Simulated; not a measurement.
**Sensitivity of the gradients in PbS with Sn replacing Pb to the input**

Cell: a supercell of PbS (space group Cmcm) built from a computed structure from the Materials Project (it need not be an observed phase), with all atoms left at the host's positions.

Space group Amm2 (No. 38); a = 8.5586, b = 12.4797, c = 11.9826 Å.

```csv
site,Wyckoff,site symmetry,x,y,z
Sn,2b,mm2,0.5000,0.5000,0.7028
Pb2,2a,mm2,0.0000,0.5000,0.7028
Pb3,4e,m..,0.5000,0.6667,0.2028
Pb4,4d,m..,0.0000,0.6667,0.2028
Pb7,4c,.m.,0.7500,0.5000,0.9639
Pb9,8f,1,0.7500,0.6667,0.4639
S13,2b,mm2,0.5000,0.5000,0.4785
S14,2a,mm2,0.0000,0.5000,0.4785
S15,4e,m..,0.5000,0.6667,0.9785
S16,4d,m..,0.0000,0.6667,0.9785
S19,4c,.m.,0.7500,0.5000,0.1881
S21,8f,1,0.7500,0.6667,0.6881
```

One atom of each set is listed; the run and its k-mesh use a cell of 24 atoms with edges of 8.65, 11.98, 8.56 Å.

Reference run. Level of theory: DFT, PBE, plane waves and PAW, scalar-relativistic, 420 eV cutoff, Γ-centred 3×3×2 k-points, Fermi–Dirac smearing 0.01 eV.

Problem. The input is changed as follows: `basis.ecutrho_ratio`: not typed → 12; `hamiltonian.xc`: pbe → revpbe. What happens to V_zz (10²¹ V/m²) and η?

Solution. 

| site | V_zz reference | η reference | V_zz changed | η changed |
| --- | --- | --- | --- | --- |
| Sn | -11.91 | 0.06 | -12.17 | 0.07 |
| Pb2 | -23.2 | 0.07 | -23.6 | 0.07 |
| Pb3 | -24.1 | 0.09 | -24.5 | 0.09 |
| Pb4 | -22.9 | 0.09 | -23.3 | 0.09 |
| Pb7 | -22.7 | 0.08 | -23.0 | 0.08 |
| Pb9 | -23.0 | 0.09 | -23.4 | 0.09 |
| S13 | 1.66 | 0.33 | 1.69 | 0.31 |
| S14 | -0.41 | 0.64 | -0.39 | 0.65 |
| S15 | -0.47 | 0.54 | -0.46 | 0.56 |
| S16 | -0.43 | 0.69 | -0.42 | 0.70 |
| S19 | -0.34 | 0.12 | -0.32 | 0.17 |
| S21 | 0.61 | 0.87 | 0.63 | 0.81 |

The largest change of V_zz is on Pb3, from -24.1 to -24.5. In per cent, |V_zz| changes by +2 on Sn, +2 on Pb, +2 to +4 on S (all sites that start above 0.5). SCF iterations: 8 and 8.

On the reference run: The defect repeats with the cell of 24 atoms, so it feels its images: sites between two images don't show the values beside a lone defect, and zeros or small values of η there can come from the images' arrangement. Pb and S carry a gradient in the pure host already, so the values there aren't the defect's effect alone. Spin–orbit coupling is left out, which by the program's warning shifts gradients at and beside heavy atoms such as Pb by some per cent, and by up to a factor of two. The neighbours have not yet relaxed around the defect (largest force 0.46 eV/Å), so a real crystal will differ.

Run times: of two timed runs behind this (inputs of 24 atoms), the shorter took 2.2 min of wall time and the longer 2.5 min, on one thread of Arm Neoverse V1. Launch command: `dft run input.yaml --threads 1 --pin off --max-ram 3072MiB --backend cpu --events-out ev --progress --plain --runs-dir out`. The machines were shared with other jobs. The program was a development build.
